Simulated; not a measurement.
## (Ga,In) mixing in the structure of AlGa3N4

Theory: DFT r2SCAN, scalar-relativistic, plane waves, PAW. Run with 500 eV cutoff, 6×6×6 k-mesh, Gaussian smearing of 0.02 eV, no spin polarisation.

The relaxed crystal:

```
CELL_PARAMETERS angstrom
-4.46534 4.46534 0.00000
0.00000 4.46534 -4.46534
-4.46534 0.00000 -4.46534
ATOMIC_POSITIONS crystal
Al 0.00000 0.00000 0.00000
Al 0.50000 0.50000 0.50000
Ga 0.50000 0.00000 0.00000
Ga 0.00000 0.50000 0.50000
Ga 0.00000 0.00000 0.50000
Ga 0.50000 0.50000 0.00000
Ga 0.00000 0.50000 0.00000
Ga 0.50000 0.00000 0.50000
N 0.62232 0.13303 0.62232
N 0.12232 0.63303 0.12232
N 0.62232 0.62232 0.62232
N 0.12232 0.12232 0.12232
N 0.13303 0.62232 0.62232
N 0.63303 0.12232 0.12232
N 0.62232 0.62232 0.13303
N 0.12232 0.12232 0.63303
```

In takes some of the 6 Ga sites (atoms counted from 1 in the order above); cell and atoms are relaxed within the symmetry of each ordered start. The mixing energy is per mixed site over the two end members in this structure and cell, which needn't be the stable phases, so a gain doesn't show that the mixture is stable. These are small ordered cells, not random alloys. Gaps are generalised Kohn–Sham gaps, read on the k-mesh where the zone wasn't searched.

End members: AlGa3N4 at 11.13 Å³/atom and AlIn3N4 at 14.12 Å³/atom.

(1) Do Ga and In mix with a gain or a cost in energy here?

(2) How well does Vegard's rule hold for the volume?

(3) The end members' gaps are 2.82 and 0.84 eV. How does the gap bow?

Results:

(1) With a cost in all cells computed: 82.6 meV/site at x = 0.167 (sites 6), 122.8 meV/site at x = 0.500 (sites 6 7 8), 157.6 meV/site at x = 0.500 (sites 3 6 8), 125.2 meV/site at x = 0.667 (sites 3 4 5 8), 71.3 meV/site at x = 0.833 (sites 3 4 5 6 8).

(2) The excess over the straight line is -0.05 % at x = 0.167, -0.25 % at x = 0.500, +0.10 % at x = 0.500, -0.02 % at x = 0.667, -0.06 % at x = 0.833.

(3) 2.19 eV at x = 0.167 (-0.30 eV from the line), 1.41 eV at x = 0.500 (-0.42 eV from the line), 1.44 eV at x = 0.500 (-0.39 eV from the line), 1.14 eV at x = 0.667 (-0.36 eV from the line), 0.98 eV at x = 0.833 (-0.19 eV from the line).

Cost: 7 runs of about 76 core-minutes in all, on Arm Neoverse V1 (shared hosts).